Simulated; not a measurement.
InGaP₂ under pressure: fit and missing row

InGaP₂, R3m, a = 4.053 Å, c = 19.936 Å. The structure is a Materials Project entry; whether it is the stable form wasn't checked. The program: PBE, PAW, 420 eV, Γ-centred 12×12×12 mesh on 4 atoms, Gaussian smearing 0.02 eV; no spin polarisation. Cell and atoms are relaxed at each pressure, and no other structure is tried, so the rows at high pressure may lie past a change of phase.

| V (Å³/atom) | P (GPa) |
| --- | --- |
| 11.985 | 90.01 |
| 16.632 | 49.99 |
| ? | 25.03 |
| 20.656 | 12.01 |
| 22.401 | 4.00 |
| 23.295 | 1.00 |
| 23.638 | 0.01 |
| 24.017 | -1.00 |

Question: Take V0 = 23.638 Å³/atom, count pressures from its P0 = 0.01 GPa, fit the third-order Birch–Murnaghan form to the other rows, and predict the missing volume.

Answer: With the Eulerian strain f = ½[(V0/V)^(2/3) − 1] and y = (P − P0)/[3f(1 + 2f)^(5/2)], the form is the line y = B0 + 1.5 B0 (B0′ − 4) f. Rows (f, y): 0.28635, 33.8; 0.13204, 70.2; 0.04703, 67.9; 0.01824, 66.7; 0.00490, 65.7; -0.00527, 65.6. Means f = 0.08055, y = 61.650; Σ(Δf)² = 0.06310, ΣΔfΔy = -6.461; the slope is their ratio. y = 69.90 − 102.4 f GPa, so B0 = 69.9 GPa and B0′ = 4 + 2 × (-102.4)/(3 × 69.90) = 3.02. P = 25.03 GPa is met at f = 0.09070 (y = 60.61), so V = V0 (1 + 2f)^(−3/2) = 18.408 Å³/atom. The run gave 18.806 Å³/atom, so the fit is 0.398 Å³/atom too low, within the rms miss on the fitted rows (0.548 Å³/atom): the form describes this series only roughly. With a term in f² added B0′ becomes 5.51, so this figure hangs on the form.

Where the gap has closed, the smearing of 0.02 eV or less is narrow for a metal on this mesh.

Run times: 14 of the runs behind this (inputs of 4 atoms) needed 13 s to 4.5 min of wall time each (median 43 s), on 1 to 2 threads of AMD EPYC 9R45 (Zen 5) or Intel Xeon 6975P-C (Granite Rapids). Among them: PBE cell relaxation, 58 s on 2 threads. Launch command of the longest: `dft run input.yaml --threads 1 --pin off --max-ram 2560MiB --backend cpu --events-out ev --progress --plain --runs-dir out`. The hosts were shared, so the times are rough. The program was a development build.
